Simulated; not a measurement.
Input and command of a calculation (plane waves; scalar-relativistic PAW potentials unless the input names others):

```yaml
crystal:
  lattice:
    - [7.615074462, 0.0, 0.0]
    - [0.0, 2.6051887141, 0.0]
    - [0.0, 0.0, 3.6832641699]
  atoms:
    - { symbol: S, position: [0.75, 0.5, 0.5206231], spin: 2.0 }
    - { symbol: S, position: [0.25, 0.5, 0.4793769] }
    - { symbol: S, position: [0.0, 0.5, 0.0] }
    - { symbol: S, position: [0.5, 0.5, 0.0] }
basis:
  ecutwfc: 420
kpoints:
  mp_grid: { grid: [6, 16, 12] }
hamiltonian:
  xc: pbesol
scf:
  occupations: { method: gaussian, width: 0.1 }
  max_iter: 100
output:
  forces: true
  eigenvalues: true
  stress: true
```

```bash
dft run input.yaml --threads 1 --pin off --max-ram 1331MiB --backend cpu --events-out ev --progress --plain --runs-dir out
```

Question: Will this input run?

Answer: The program refuses it, because of a moment without spin polarisation (crystal.atoms[0].spin: not typed → 2.0). Without that key it is accepted.

Abridged log:
```
Error: inconsistent input (magnetization.spin_polarized): false but per-atom `spin:`, `per_species`, `initial_magnetization`, `magnetic_field`, or `spin_locking` is set
```